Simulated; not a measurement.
The system is TlBiTe2.

```
Bi Tl Te
1.0
     2.26333    1.30673    7.70588
    -2.26333    1.30673    7.70588
     0.00000   -2.61347    7.70588
Bi Tl Te
1 1 2
Direct
  0.50000 0.50000 0.50000
  0.00000 0.00000 0.00000
  0.25000 0.25000 0.25000
  0.75000 0.75000 0.75000
```

Base run:

```yaml
Program: an electronic-structure code
Functional: r2SCAN
Potentials_or_basis: all-electron LAPW, scalar-relativistic
Cutoff: 163 eV (chosen from the basis error)
Basis_error_allowed: 0.002 eV/atom
k_mesh: 7 × 7 × 7
Occupations: fermi-dirac, width 0.05 eV
Spin: no spin polarisation
```

Its results: band gap on the k mesh 0.50 eV, direct; pressure 0.1 GPa; largest force 0.911 eV/Å.

Q: After a change of settings the same cell gave: band gap on the k mesh 0.27 eV, direct; pressure -1.7 GPa; largest force 0.798 eV/Å. Which change was it?
A. functional from r2SCAN to PBEsol
B. functional from r2SCAN to LDA
C. functional from r2SCAN to PBE; basis error allowed from 0.002 eV/atom to 0.001 eV/atom
D. functional from r2SCAN to PBE

A: A.

r2SCAN gives the wider gap, since meta-GGAs in the generalised Kohn-Sham scheme recover part of the derivative discontinuity.

Caveats: spin-orbit coupling is left out, which as a rule narrows the gap of such compounds by several tenths of an eV; the cell's inner coordinates are idealised or old, which leaves forces on the atoms.

Wall-clock times with 4 atoms in the input: PBE single point, 19 s; LDA band structure, 32 s; PBE band structure, 33 s; PBEsol band structure, 34 s; r2SCAN band structure, 35 s. They ran on 2 threads of AMD EPYC 7R43 (Zen 3) or Intel Xeon 6975P-C (Granite Rapids). This isn't a like-for-like benchmark. The hosts were shared with other jobs. The program was a development build.
